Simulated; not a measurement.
A plane-wave DFT run (scalar-relativistic PAW potentials unless the input names others): input and command.

```yaml
crystal:
  lattice:
    - [4.7352801491, 0.0230801849, -0.1789200686]
    - [0.0475278092, 9.6660464638, 0.0469728494]
    - [-0.1148854522, 0.0146468547, 3.0140827386]
  atoms:
    - { symbol: Al, position: [0.4155592283, 0.3336933344, 0.4855259697] }
    - { symbol: Al, position: [0.5808337856, 0.6771377043, 0.5283478426] }
    - { symbol: Al, position: [0.9627644079, 0.1702945251, 0.040737525] }
    - { symbol: Al, position: [0.0824511518, 0.8202254935, -0.0240125777] }
    - { symbol: O, position: [0.738096852, 0.2254286063, 0.473011781] }
    - { symbol: O, position: [0.0317299391, 0.0059329498, 0.00129435] }
    - { symbol: O, position: [0.7400696025, 0.732408846, 0.02286433] }
    - { symbol: O, position: [0.2234804222, 0.2686361402, -0.0407992379] }
    - { symbol: O, position: [0.2199089665, 0.7511782341, 0.4802246409] }
    - { symbol: O, position: [0.5051056443, 0.5150641664, 0.5328053763] }
basis:
  ecutwfc: 420
kpoints:
  mp_grid: { grid: [6, 4, 8], shift: [0.5, 0.5, 0.5] }
hamiltonian:
  xc: pbe
scf:
  occupations: { method: gaussian, width: 0.05 }
  mixing: { preconditioner: ldos }
output:
  forces: true
  eigenvalues: true
  stress: true
```

```bash
dft run input.yaml --threads 2 --pin off --max-ram 5120MiB --backend cpu --events-out ev --progress --plain --runs-dir out
```

Abridged log:
```
Pseudopotentials: kind: paw
Pseudopotential: Al, paw, valence charge 3, recommended cutoff 420 eV (normal)
Pseudopotential: O, paw, valence charge 6, recommended cutoff 420 eV (normal)
Functional definition: PBE
Crystal: 10 atoms, lattice volume = 137.753 Å³
Basis set: ecut = 420 eV, 2655 PW (Γ), exchange–correlation on 64×144×48 points (8 copies of the dense FFT grid, shifted against one another)
Bands: 34, of which v1, the nominal top of the filled ones, is band 24 counted from 1 (23 counted from 0)
Symmetry: 1 space group operations
Space group: P1 (ITA 1), of the structure as read, at distance tolerance 5.2e-5 Å
k-points: 96 of 192 (time reversal used)
Initial density: superposition of atomic densities (neutral atoms: chi_scale 0, normalization atom), corrected by the library's trained network
Initial wavefunctions: pseudopotential atomic-orbital guess
Functional: x = pbe(κ = 0.804, μ = 0.21951497), c = pbe(β = 0.06672455)
SCF iter   1: F=—  HF=-5566.885979 eV  |F-HF|=—  |Δ(HF+E_count)|=         —  Δρ=1.59e-3  dr2=2.20e-3  ethr=1.77e-3  ⟨swp⟩=6.8  Hψ=16903  notcnv=0  defer=58
SCF iter   2: F=—  HF=-5566.888500 eV  |F-HF|=—  |Δ(HF+E_count)|=   2.52e-3  Δρ=9.63e-4  dr2=1.44e-3  ethr=4.59e-6  ⟨swp⟩=2.0  Hψ=6755  notcnv=0  defer=305
SCF iter   3: F=—  HF=-5566.888329 eV  |F-HF|=—  |Δ(HF+E_count)|=   1.70e-4  Δρ=9.29e-4  dr2=1.07e-3  ethr=3.01e-6  ⟨swp⟩=2.0  Hψ=5216  notcnv=0  defer=209
automatic band count: iteration 3 solves 33 bands in place of 34: the levels show a gap, and the empty bands left out lie too high to hold charge; the band table lists the bands solved (type scf.n_extra_bands for more)
SCF iter   4: F=—  HF=-5566.888100 eV  |F-HF|=—  |Δ(HF+E_count)|=   2.30e-4  Δρ=2.89e-4  dr2=1.29e-4  ethr=2.22e-6  ⟨swp⟩=2.2  Hψ=4148  notcnv=0  defer=209
SCF iter   5: F=—  HF=-5566.888066 eV  |F-HF|=—  |Δ(HF+E_count)|=   3.36e-5  Δρ=8.47e-5  dr2=8.99e-6  ethr=2.68e-7  ⟨swp⟩=2.1  Hψ=4400  notcnv=0  defer=209
SCF iter   6: F=—  HF=-5566.888121 eV  |F-HF|=—  |Δ(HF+E_count)|=   5.46e-5  Δρ=2.12e-5  dr2=4.73e-7  ethr=1.87e-8  ⟨swp⟩=2.0  Hψ=4928  notcnv=0  defer=209
SCF iter   7: F=-5566.888120 eV  HF=-5566.888120 eV  |F-HF|=5.14e-9  |Δ(HF+E_count)|=   9.00e-8  Δρ=4.76e-6  dr2=1.66e-8  ethr=2.08e-10  ⟨swp⟩=10.7  Hψ=14568  notcnv=0
SCF 1 converged in 7 iterations: F = -5566.888120 eV  dr2 = 1.66e-8
SCF converged after 7 iterations
Free energy (F): -5566.888120 eV
Harris-Foulkes:  -5566.888120 eV  (|F-HF|=5.14e-9)
Internal energy: -5566.888120 eV  (E = F + TS)
E sigma→0 (E₀):  -5566.888120 eV
Fermi energy:    4.806271 eV
--- Forces (eV/Å), atoms counted from 1 ---
  atom   1  Al     1.59477159     1.04515117    -0.04768361
  atom   2  Al    -0.55017159     0.86490421    -1.46917583
  atom   3  Al    -6.22850223    -1.15955838    -0.26548778
  atom   4  Al    -1.34866834     2.63380141    -0.29927181
  atom   5  O      0.18833108     0.17764799     0.64152027
  atom   6  O      0.78668911    -4.36419540    -0.29481166
  atom   7  O      0.53548787     1.07185050     0.76092834
  atom   8  O      5.01543198     4.36786267    -0.16920362
  atom   9  O      1.07901648     0.71506901     1.32272460
  atom  10  O     -1.07242661    -5.35240558    -0.17955325
--- Stress (GPa, compression-positive) ---
        4.746435       5.178864       4.742550
        5.178881       1.483253      -0.242810
        4.742529      -0.242810       0.948404
  P = ⅓ Tr σ = 2.3927 GPa (23.927 kbar)
```

Apart from outputs and empty bands, the input differs from a reference run on usual settings in scf.mixing.preconditioner: not typed → "ldos"; kpoints.mp_grid.shift: not typed → [0.5, 0.5, 0.5]. The reference, at the same geometry (not necessarily relaxed), gave pressure 2.39 GPa, largest force 6.653 eV/Å, gap on the mesh 2.91 eV. This run converged in 7 SCF iterations (reference: 8) with an energy at zero smearing 0.02 meV/atom above the reference's, pressure 2.39 GPa, largest force 6.653 eV/Å, gap on the mesh 3.29 eV.

The run took 43 s on 2 threads of Intel(R) Xeon(R) Processor @ 2.50GHz (Skylake/Cascade Lake) (shared host), peak memory 0.6 GiB.